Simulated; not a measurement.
Lu on a Cd site in CdTe, calculated

Computed with a plane-wave PAW code (scalar-relativistic, PAW set soft_2): r2SCAN, collinear spin where a state has unpaired electrons to hold, 500 eV cutoff, k-mesh 2×2×2 shifted by half a step.

The relaxed host crystal (Kohn–Sham gap 1.17 eV over the whole zone):

```yaml
crystal:
  lattice:
    - [0.00000, 3.27789, 3.27789]
    - [3.27789, 0.00000, 3.27789]
    - [3.27789, 3.27789, 0.00000]
  atoms:
    - { symbol: Cd, position: [0.00000, 0.00000, 0.00000] }
    - { symbol: Te, position: [0.25000, 0.25000, 0.25000] }
```

Supercell of 32 atoms, rows of the matrix [[1,1,-3],[-3,1,1],[1,1,1]] times the cell vectors; Lu on a Cd site at (0.000, 0.000, 0.000) in fractions of the cell above. Atoms are relaxed at the host's cell, from a start shaken by 0.03 Å near the defect; charged cells sit in a uniform background.

How does the lattice relax around the defect, and where do the electrons go?

Distances from the Lu atom (Å), by shell of the perfect crystal:

| shell | perfect crystal | charge +1 | charge 0 |
| --- | --- | --- | --- |
| 4 Te | 2.84 | 2.90 | 2.88 |

```
charge  moment of the cell (μB)  moment on Lu (μB)  4f electrons on Lu  gap of the cell on the mesh (eV)                                carriers
    +1                     0.00               0.00                   –                              2.64                       none in the bands
     0                     0.36               0.02                14.0                              0.00  in a band of the host or near its edge
```

On this mesh the host's own supercell has a gap of 2.69 eV.

What do these numbers say about the valence and the carriers?

At charge 0 a carrier lies in a band of the host or at its edge (levels aligned by the semicore states), so it isn't shown to be bound to the defect (semilocal functionals spread carriers too far and can miss a bound one), and no level is taken from that state.

Where are the charge-transition levels, and which charge is stable?

No transition between neighbouring charges can be given. At the conduction band bottom the charges +1 and 0 tie once band filling is counted. Lowest charge for a Fermi level at the valence band top: +1, at mid gap: +1 (among the charges +1, 0). With the Fermi level at the valence band top the state +1 costs -2.20 eV, and -1.62 eV with the Fermi level at mid gap, which lies 0.58 eV above the valence band top; atoms are taken from and to the elements' standard states, where compounds of them would form first, so a negative cost isn't reached.

No formation energy is given for the neutral state, since the neutral cell holds a carrier in a band.

Caveats: semilocal functionals make gaps too small, which shifts levels too; small supercell, so energies and levels can be off by tenths of an eV; one random start near the defect, so other minima are possible; the program doubts the potential alignment, as is usual in cells this small.

Lutetium on the cadmium site behaves as a single donor: it supplies three valence electrons where cadmium supplies two, and the extra one enters the host's bands rather than a Lu-centred orbital. The 4f count alone can't establish this, since the 4f shell is full in both Lu(II) and Lu(III). The better evidence is the moment, only 0.02 μB on Lu out of 0.36 μB in the neutral cell, which argues against a localised 5d¹ configuration. The fractional total fits a delocalised, partly polarised carrier.

The neighbouring Te atoms move outwards in both charge states, although Lu(III) has a smaller ionic radius than Cd(II). Ionic size therefore doesn't explain the expansion; it probably reflects the replacement of strongly covalent Cd–Te bonds by more polar Lu–Te bonds. The slight difference between the two charge states is too small to assign to a bonding change. Whether lutetium makes CdTe n-type remains open, because compensation by native acceptors such as cadmium vacancies was not examined.

Cost: 6 of the runs behind this needed 2.1 s to 15 min of wall time each (median 31 s), on 8 threads of Arm Neoverse V2. For example: r2SCAN cell relaxation (2 atoms), 3 s; r2SCAN single point (32 atoms), 28 s; r2SCAN phonon run, 35 s; r2SCAN relaxation (2 runs, 32 atoms), 4.3 to 15 min each. Launch command: `dft run input.yaml --threads 8 --pin off --max-ram 14336MiB --backend cpu --events-out ev --progress --plain --runs-dir out`. Each time covers all that its run computed. The machines were shared, so the times are rough. The program was a development build.
